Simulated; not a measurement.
# ZrAu2: straining the crystal, biaxial strain in the a-b plane

The task here is to estimate one member of a computed series from the others.

Program: an electronic-structure code. Level of theory: DFT PBE, scalar-relativistic, plane waves, PAW. These are calculated values, not measurements.

2 further runs of the same task are left out: 2 set aside as unsound or not needed.

### The structure to begin with

Symmetry: I4/mmm, No. 139, tetragonal system. Conventional cell: a = 3.595 Å, b = 3.595 Å, c = 8.852 Å, α = 90.00°, β = 90.00°, γ = 90.00°. Around Zr (site symmetry 4/mmm) lie 10 Au at 2.94 to 2.95 Å. Around Au (site symmetry 4mm) lie 5 Au at 2.93 to 2.97 Å and 5 Zr at 2.94 to 2.95 Å.

Coordinates:

```
Zr Au
1.0
     3.59524    0.00000    0.00000
     0.00000    3.59524    0.00000
     0.00000    0.00000    8.85168
Zr Au
2 4
Direct
  0.00000 0.00000 0.00000
  0.50000 0.50000 0.50000
  0.50000 0.50000 0.16798
  0.00000 0.00000 0.33202
  0.00000 0.00000 0.66798
  0.50000 0.50000 0.83202
```

It goes back to an entry of the Materials Project, which need not be the stable form.

The unstrained cell was computed beforehand with the same settings: E(σ→0) = -60968.6234 eV for 6 atoms, gap none (metal).

Set-up of the first run:

The input, input.yaml:

```yaml
crystal:
  lattice:
    - [3.523330778, 0.0, 0.0]
    - [0.0, 3.523330778, 0.0]
    - [0.0, 0.0, 8.9578994905]
  atoms:
    - { symbol: Zr, position: [0.0, 0.0, 0.0] }
    - { symbol: Zr, position: [0.5, 0.5, 0.5] }
    - { symbol: Au, position: [0.5, 0.5, 0.1679846925] }
    - { symbol: Au, position: [0.0, 0.0, 0.3320153075] }
    - { symbol: Au, position: [0.0, 0.0, 0.6679846925] }
    - { symbol: Au, position: [0.5, 0.5, 0.8320153075] }
basis:
  ecutwfc: 420
kpoints:
  mp_grid: { grid: [10, 10, 4] }
hamiltonian:
  xc: pbe
scf:
  occupations: { method: gaussian, width: 0.1 }
output:
  forces: true
  stress: true
  eigenvalues: true
relax:
  adjacent_minimum: "off"
  f_tol: 0.008
  max_steps: 40
  cell: { stress_tol: 0.05, fix: [a, b, gamma] }
```

Steps of the session up to this table: Strain -2.0 %; At +2.0 %; The cell strained by -4.0 %; Strain +4.0 %; At -6.0 %; Strain +6.0 %.

One of the session's tables, all rows but one given; the rest of the session is left out.

Lengths are those of the vectors of the cell that was run; stresses in GPa:

| strain (%) | ΔE (meV/atom) | a (Å) | b (Å) | c (Å) |
| --- | --- | --- | --- | --- |
| -6.0 | 80.5 | 3.380 | 3.380 | 9.710 |
| -4.0 | 40.1 | 3.451 | 3.451 | 9.288 |
| -2.0 | 10.2 | 3.523 | 3.523 | 9.028 |
| +0.0 | 0.0 | 3.595 | 3.595 | 8.852 |
| +2.0 | 9.8 | 3.667 | 3.667 | 8.715 |
| +4.0 | ? | ? | ? | ? |
| +6.0 | 81.7 | 3.811 | 3.811 | 8.512 |

Q: Estimate the row for strain (%) = +4.0 from the others.

Worked estimate for «ΔE (meV/atom)». A straight line through the neighbours (2.0, 9.8) and (6.0, 81.7) gives 9.8 + (81.7 − 9.8) × (4.0 − 2.0) / (6.0 − 2.0) = 45.8; a parabola fitted to 3 rows on both sides gives 37.0.

The run gave: ΔE (meV/atom): 37.8; a (Å): 3.739; b (Å): 3.739; c (Å): 8.604. In «ΔE (meV/atom)» the line misses by +8.0 and the parabola by -0.8.

ΔE is over the unstrained cell. Stress in GPa, positive in compression, on the Cartesian axes of the input. 

Wall-clock times: PBE single point (6 atoms), 19 s; PBE cell relaxation (7 runs, 3 to 6 atoms), 1.7 to 2.3 min each. They ran on one thread (processor not recorded). The times give a sense of scale, and aren't a controlled comparison. The program was a development build.
